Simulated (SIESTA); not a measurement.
ErCo2Si2:

```
Er Co Si
1.0
    -1.93700    1.93700    4.85200
     1.93700   -1.93700    4.85200
     1.93700    1.93700   -4.85200
Er Co Si
1 2 2
Cartesian
  0.0000 0.0000 0.0000
  1.9370 0.0000 2.4260
  0.0000 1.9370 2.4260
  0.0000 0.0000 6.0699
  0.0000 0.0000 3.6341
```

- Program: SIESTA 5.4.2
- Task: single point
- Functional: PBEsol
- Potentials or basis: PseudoDojo 0.4 standard with PseudoDojo 3+ lanthanides (4f in the core) (PBE and PBEsol files)
- Basis: DZP (energy shift 0.003 Ry; two zetas on semicore shells)
- Grid cutoff: 800 Ry
- Energy shift: 0.003 Ry
- k mesh: 10 × 10 × 10
- Occupations: fermi-dirac, width 0.05 eV
- Spin: collinear spin, ferromagnetic start
- Starting moments: [3.0, 2.0, 2.0, 0.0, 0.0] μB

On this cell: pressure -6.4 GPa; largest force 0.423 eV/Å; net moment 0.00 μB per cell; band gap on the k mesh none (metal or under the smearing width).

The same run follows on a disturbed copy (atoms moved at random, drawn with an rms of 0.05 Å):

```
Er Co Si
1.0
    -1.93700    1.93700    4.85200
     1.93700   -1.93700    4.85200
     1.93700    1.93700   -4.85200
Er Co Si
1 2 2
Direct
  0.00928 0.00036 0.01665
  0.24829 0.75637 0.50408
  0.75335 0.25278 0.50435
  0.61807 0.62806 0.99743
  0.38298 0.37782 0.00940
```

Task: What changes?

Result: The energy (extrapolated to zero smearing) moves by +6.4 meV/atom; pressure -6.4 GPa; largest force 0.755 eV/Å; net moment 0.00 μB per cell; band gap on the k mesh none (metal or under the smearing width).

Forces on the atoms (eV/Å):
```
Er  -0.022 -0.311  0.199
Co  -0.201  0.007 -0.063
Co   0.126  0.062 -0.133
Si  -0.046  0.377  0.652
Si   0.141 -0.139 -0.654
```

Stress tensor (GPa, compression positive):
```
-7.21  0.02  0.35
 0.02 -7.08 -0.44
 0.35 -0.44 -4.98
```

Caveats: the magnetic or orbital state may not be the lowest; the potentials were made for another functional, which shifts forces and pressure; short orbitals over semicore shells can move pressures by several GPa; spin-orbit coupling is left out, which moves the levels of the heavy elements; the 4f electrons are frozen in the core as for a trivalent ion, so they carry no moment and show no levels; the basis of atomic orbitals isn't converged, which shifts pressures, moduli and gaps.

Timing: two timed runs behind this (PBEsol single point; inputs of 5 atoms) took 11 min of wall time each, on one thread of Intel Xeon 6975P-C (Granite Rapids). Launch command of the longer: `siesta ErCo2Si2.fdf > ErCo2Si2.out 2>&1`. The hosts were shared with other jobs.
